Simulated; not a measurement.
A relaxed cell of Al₃Cu₂ is given with its symmetry left out. It was relaxed at this level from a Materials Project cell.

Level of theory: DFT PBE, scalar-relativistic, plane waves, PAW. Cutoff 420 eV, Γ-centred mesh, Gaussian smearing, no spin polarisation.

```
Al Cu
1.0
     4.14265    0.00000    0.00000
    -2.07133    3.58764    0.00000
     0.00000    0.00000    5.04027
Al Cu
3 2
Direct
  0.00000 0.00000 0.00000
  0.33333 0.66667 0.35119
  0.66667 0.33333 0.64881
  0.33333 0.66667 0.84018
  0.66667 0.33333 0.15982
```

The zero of energy is the elements' standard structures at the same level; no fitted shifts are applied.

Q: What space group does it have?

A: P-3m1 (No. 164). Conventional cell: a = 4.143 Å, c = 5.040 Å. Al on a site of symmetry -3m is surrounded by 6 Cu at 2.52 Å and 6 Al at 2.98 Å; Al on a site of symmetry 3m has 5 Cu at 2.46–2.58 Å and 6 Al at 2.82–2.98 Å; Cu has 8 Al at 2.46–2.58 Å and 3 Cu at 2.88 Å.

Q: How far does it lie from the elements in energy?

A: −0.16 eV/atom. It lies below the elements, which doesn't yet make it stable against other compounds or structures.

Q: Is it a metal?

A: Yes, bands cross the Fermi level on the 12×12×8 mesh.

The last run used a 12×12×8 mesh (in the run's order of axes) for its 5-atom cell and Gaussian smearing of 0.10 eV. Symmetry constrained the relaxation, so the result can be a saddle point.

Wall-clock times with 5 atoms in the input, where recorded: PBE single point, 2.1 s; PBE cell relaxation, 58 s. They ran on one thread of Intel Xeon Platinum 8488C (Sapphire Rapids). Launch command: `dft run input.yaml --threads 1 --pin off --max-ram 2560MiB --backend cpu --events-out ev --progress --plain --runs-dir out`. Each time covers all that its run computed. The hosts were shared, and the program was a development build.
